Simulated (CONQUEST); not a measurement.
# TiRu: equation of state with PBE

Crystal: TiRu.

```
CELL_PARAMETERS angstrom
3.06700 0.00000 0.00000
0.00000 3.06700 0.00000
0.00000 0.00000 3.06700
ATOMIC_POSITIONS crystal
Ru 0.00000 0.00000 0.00000
Ti 0.50000 0.50000 0.50000
```

* Program: CONQUEST 1.3
* Task: equation of state
* Functional: PBE
* Potentials or basis: PseudoDojo NC PBE, DZP, grid of 32 × 32 × 32 points
* k mesh: 9 × 9 × 9
* Occupations: fermi-dirac, width 0.05 eV
* Spin: no spin polarisation

* Equilibrium volume: 14.74 Å³/atom
* Bulk modulus: 216 GPa
* Pressure derivative of the bulk modulus: 4.9 (rough: it moves with the points fitted)

Energy against volume, from the lowest point:
| volume (Å³/atom) | energy (meV/atom) |
| --- | --- |
| 13.559 | 75.35 |
| 13.848 | 40.99 |
| 14.136 | 18.37 |
| 14.425 | 4.29 |
| 14.713 | 0.00 |
| 15.002 | 2.50 |
| 15.290 | 12.49 |

All runs of the series together: 10 min on 1 thread of AMD EPYC 9R45 96-Core Processor (Zen 5) (shared host).

Caveat: the DZP basis gives volumes some 2 % larger than converged bases do, and moduli off by several per cent; the basis of atomic orbitals isn't converged, which shifts pressures, moduli and gaps. Zero-point motion and thermal expansion aren't in these numbers.
